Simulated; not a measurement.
Ti2Te2P:

```
Te Ti P
1.0
     1.82518    1.05377    9.94446
    -1.82518    1.05377    9.94446
     0.00000   -2.10754    9.94446
Te Ti P
2 2 1
Cartesian
  0.0000 0.0000 23.0238
  0.0000 0.0000 6.8095
  0.0000 0.0000 11.2722
  0.0000 0.0000 18.5612
  0.0000 0.0000 0.0000
```

The cell is a database's computed one.

```yaml
Program: an electronic-structure code
Task: single point
Functional: PBEsol
Potentials_or_basis: built-in PAW
Cutoff: "420 eV (not typed: the program's choice for these potentials)"
k_mesh: 8 × 8 × 8
Occupations: fermi-dirac, width 0.05 eV
Spin: no spin polarisation
```

On this cell: pressure -3.2 GPa; largest force 0.240 eV/Å; band gap on the k mesh none (metal or under the smearing width).

The same run follows on a disturbed copy (atoms moved at random, drawn with an rms of 0.05 Å):

```
Te Ti P
1.0
     1.82518    1.05377    9.94446
    -1.82518    1.05377    9.94446
     0.00000   -2.10754    9.94446
Te Ti P
2 2 1
Direct
  0.77305 0.77918 0.76186
  0.22373 0.21610 0.24097
  0.37431 0.38307 0.37977
  0.63169 0.63115 0.60016
  0.99234 0.01245 0.99999
```

Question: What does the disturbed cell give?

Answer: The energy (extrapolated to zero smearing) moves by +16.7 meV/atom; pressure -3.2 GPa; largest force 0.860 eV/Å; band gap on the k mesh none (metal or under the smearing width).

Forces in eV/Å, atoms in the order of the input:
```
Te  -0.028 -0.115  0.358
Te  -0.067  0.342  0.135
Ti  -0.098  0.089 -0.594
Ti  -0.094 -0.554  0.650
P    0.287  0.238 -0.550
```

Stress tensor (GPa, compression positive):
```
-3.18  0.00  0.17
 0.00 -3.68 -0.73
 0.17 -0.73 -2.72
```

Caveats: the PAW data sets come from PBE, with cores solved anew for the run's functional, which leaves a small shift of forces and pressure.

Of two timed runs behind this (PBEsol single point; inputs of 5 atoms), the shorter took 15 s of wall time and the longer 53 s, on one thread of Intel Xeon at 2.3 GHz. Launch command: `dft run input.yaml --threads 1 --pin off --max-ram 3584MiB --backend cpu --events-out ev --progress --plain --runs-dir out`. The hosts were shared with other jobs. The program was a development build.
